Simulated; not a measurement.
Set up this calculation, as the native input.

- Task: band structure
- Functional: r2SCAN
- Potentials or basis: all-electron LAPW, scalar-relativistic
- Cutoff: 204 eV (chosen from the basis error)
- Basis error allowed: 0.001 eV/atom
- k mesh: 9 × 9 × 9
- Occupations: fermi-dirac, width 0.05 eV
- Spin: no spin polarisation

The system is KF (Carobbiite).

```xyz
2
Lattice="0.0000 2.6719 2.6719 2.6719 0.0000 2.6719 2.6719 2.6719 0.0000" Properties=species:S:1:pos:R:3 pbc="T T T"
K     0.0000    0.0000    0.0000
F     2.6719    2.6719    2.6719
```

One way to write it, as run:

input.yaml

```yaml
crystal:
  lattice:
    - [0.0, 2.67185, 2.67185]
    - [2.67185, 0.0, 2.67185]
    - [2.67185, 2.67185, 0.0]
  atoms:
    - { symbol: K, position: [0.0, 0.0, 0.0] }
    - { symbol: F, position: [0.5, 0.5, 0.5] }
kpoints:
  mp_grid: { grid: [9, 9, 9] }
  band_path:
    path:
      - [0.0, 0.0, 0.0]
      - [0.5, 0.0, 0.5]
      - [0.5, 0.25, 0.75]
      - [0.375, 0.375, 0.75]
      - [0.0, 0.0, 0.0]
      - [0.5, 0.5, 0.5]
      - [0.625, 0.25, 0.625]
      - [0.5, 0.25, 0.75]
    npoints: 12
scf:
  occupations: { method: fermi_dirac, width: 0.05 }
hamiltonian:
  xc: r2scan
  pseudopotentials: { kind: all_electron, lapw: { basis_error: 0.001 } }
output:
  forces: true
  stress: true
  eigenvalues: true
```

Potentials or basis: all-electron LAPW, scalar-relativistic.

Command:

```console
$ dft run input.yaml --threads 1 --pin off --max-ram 3072MiB --backend cpu --events-out ev --progress --plain --runs-dir out
```

Results of the run:

* Pressure: -0.5 GPa
* Band gap on the k mesh: 6.83 eV, direct
* Band gap along the path: 6.83 eV, direct

It took 11 s on 1 thread of Arm Neoverse V1, on a shared host, peak memory 0.3 GiB.
